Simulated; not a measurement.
**Equilibrium volume of LiPd by functional**

```
Li Pd
1.0
     2.76700    0.00000    0.00000
    -1.38350    2.39629    0.00000
     0.00000    0.00000    4.14900
Li Pd
1 1
Direct
  0.66667 0.33333 0.00000
  0.00000 0.00000 0.50000
```

Conventional cell: a = 2.767 Å, b = 2.767 Å, c = 4.149 Å, α = 90.00°, β = 90.00°, γ = 120.00°. Around Li (atom 1) lie 6 Pd at 2.62 Å and 6 Li at 2.77 Å. Pd (atom 2) has 6 Li at 2.62 Å and 6 Pd at 2.77 Å as nearest neighbours.

The cell is COD entry 1540314, as deposited and not checked against the literature; nothing was relaxed.

Spin polarisation is left out, and whether a magnetic state lies lower isn't shown here.

All-electron LAPW, scalar-relativistic.

Numerical set-up: a Γ-centred 14×14×8 k mesh, Fermi–Dirac smearing of 0.05 eV, basis error target 0.25 meV/atom, no spin polarisation.

With PBE, a Birch–Murnaghan fit over five volumes gives V0 = 14.12 Å³/atom, B0 = 82.0 GPa and B0′ = 4.90. At the listed cell (13.76 Å³/atom) the functionals give these pressures:

| functional | P (GPa) |
| --- | --- |
| PBE | 2.32 |
| LDA | -5.59 |
| PBEsol | -1.92 |
| r²SCAN | -0.10 |

(1) Taking the stiffness at this cell, B = B0 + B0′P = 93.3 GPa, to hold for all functionals, estimate each one's zero-pressure volume for this shape.

(2) A second LDA run at V/V(cell) = 0.96 gives -2.01 GPa. Use both LDA points to improve its estimate.

(3) A second r²SCAN run at V/V(cell) = 1.04 gives -3.28 GPa. Use both r²SCAN points to improve its estimate.

Answers

(1) Murnaghan's form from the cell, V0 = V (1 − B0′P/B)^(−1/B0′), gives LDA 13.05, PBEsol 13.49, r²SCAN 13.74 Å³/atom, against 14.12 for PBE; in length, LDA -2.6 %, PBEsol -1.5 %, r²SCAN -0.9 % from PBE. Each functional's own stiffness differs, by 20 to 30 % at times, and the shifts of volume are uncertain by as much.

(2) The mean modulus over that step is −ΔP/Δln V = 88 GPa. A Murnaghan curve with the same B0′ through both points has B0 = 107 GPa and V0 = 12.95 Å³/atom, which replaces the first estimate of 13.05.

(3) The mean modulus over that step is −ΔP/Δln V = 81 GPa. A Murnaghan curve with the same B0′ through both points has B0 = 90 GPa and V0 = 13.74 Å³/atom, which confirms the first estimate of 13.74.

Run times: 10 timed runs behind this (inputs of 2 atoms) needed 37 to 89 s of wall time each (median 57 s), on one thread of Arm Neoverse N1 or Arm Neoverse V2. Launch command: `dft run input.yaml --threads 1 --pin off --max-ram 2048MiB --backend cpu --events-out ev --progress --plain --runs-dir out`. The hosts were shared with other jobs. The program was a development build.
